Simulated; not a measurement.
## Clamped-ion strain scan in MnPt$_{2}$

These are results of DFT PBE, scalar-relativistic, plane waves, PAW, not measurements. Settings: plane waves to 420 eV, k-mesh 18×18×8 (Γ-centred), Gaussian smearing 0.15 eV. Spin–orbit coupling is left out, which matters for the heavy elements here. Collinear spins, started from moments 4.1, 0.3, 0.3 μB in atom order; the magnetic state may not be the lowest. Energies are free energies at this smearing, counted from the undisturbed cell; pressure is positive in compression.

The starting cell (relaxed at this level; with this scan's settings it stands at -0.2 GPa; it needn't be the usual structure):

```xyz
3
Lattice="2.8461 0.0000 0.0000 -1.4230 2.4648 0.0000 0.0000 0.0000 6.5698" Properties=species:S:1:pos:R:3 pbc="T T T"
Mn    0.0000    0.0000    0.0000
Pt    0.0000    1.6432    4.4911
Pt    1.4230    0.8216    2.0788
```

The cell is strained by ε times the Voigt pattern (1, 0, 0, 0, 0, 0) (xx, yy, zz, yz, xz, xy; engineering shear) with fractional coordinates fixed. The cell is metallic on the mesh throughout.

| ε | ΔE (meV/atom) |
| --- | --- |
| -0.1500 | 475.3 |
| -0.0750 | 85.5 |
| 0.0000 | 0.0 |
| 0.0375 | 16.2 |
| 0.1125 | 110.4 |

Question: Predict the pressure (GPa) at each point.

Answer:
```
      ε  pressure (GPa)
-0.1500            43.9
-0.0750            15.1
 0.0000            -0.2
 0.0375            -5.8
 0.1125           -13.8
```

Cost: 5 runs of about 6.9 core-minutes in all, on Intel Xeon 6975P-C (Granite Rapids) (shared hosts).